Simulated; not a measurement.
The system is Te.

```
Te
1.0
     4.45400    0.00000    0.00000
    -2.22700    3.85728    0.00000
     0.00000    0.00000    5.92400
Te
3
Direct
  0.73100 0.73100 0.00000
  0.00000 0.26900 0.66667
  0.26900 0.00000 0.33333
```

Base run:

- Program: an electronic-structure code
- Functional: r2SCAN
- Potentials or basis: all-electron LAPW, scalar-relativistic
- Cutoff: 215 eV (chosen from the basis error)
- Basis error allowed: 0.002 eV/atom
- k mesh: 7 × 7 × 5
- Occupations: fermi-dirac, width 0.05 eV
- Spin: no spin polarisation

Its results: pressure 0.9 GPa; largest force 0.097 eV/Å.

The run is repeated on the same cell with these changes: functional from r2SCAN to PBE. What comes out?

Pressure 1.5 GPa; largest force 0.144 eV/Å.

Timing: of two timed runs behind this (inputs of 3 atoms), the shorter took 47 s of wall time and the longer 53 s, on 2 threads of AMD EPYC 7R43 (Zen 3). The hosts were shared, and the program was a development build.
